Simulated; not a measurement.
## Property card for HfPRu

Computed with an electronic-structure code, DFT PBEsol, scalar-relativistic, plane waves, PAW.

Plane waves to 420 eV, a k mesh through Γ of 6×6×10 on the computed 9-atom cell and Gaussian smearing (0.10 eV); no spin polarisation.

The structure is relaxed at this level of theory with its symmetry kept. Whether it is the stable form of this composition wasn't checked.

```
Hf P Ru
1.0
     6.36972    0.00000    0.00000
    -3.18486    5.51634    0.00000
     0.00000    0.00000    3.75146
Hf P Ru
3 3 3
Direct
  0.00000 0.58386 0.50000
  0.41614 0.41614 0.50000
  0.58386 0.00000 0.50000
  0.66667 0.33333 0.00000
  0.33333 0.66667 0.00000
  0.00000 0.00000 0.50000
  0.24559 0.00000 0.00000
  0.75441 0.75441 0.00000
  0.00000 0.24559 0.00000
```

(1) Formation energy from the elements' standard states (uncorrected)?

(2) Density of states at the Fermi level?

(3) Löwdin character within 0.5 eV of the Fermi level?

(4) Bulk modulus?

(5) Its pressure derivative?

(6) Bader charges (e)?

Spin-orbit coupling is left out, which matters for the bands of heavy elements.

## Answers

(1) -1.141 eV/atom.

(2) 6.41 states/eV per cell.

(3) Ru 4d 44 %, Hf 5d 39 %, P 3p 9 %, unprojected 5 %.

(4) 238 GPa.

(5) 4.4.

(6) Hf (3 in the cell) 1.56, P (2 in the cell) -1.24, P (1 in the cell) -0.66, Ru (3 in the cell) -0.52.

Timing: 9 of the runs behind this (inputs of 2 to 9 atoms) needed 4.1 s to 2.9 min of wall time each (median 96 s), on 1 to 4 threads of Arm Neoverse V2 (where recorded). Some hosts were shared with other jobs. The program was a development build.
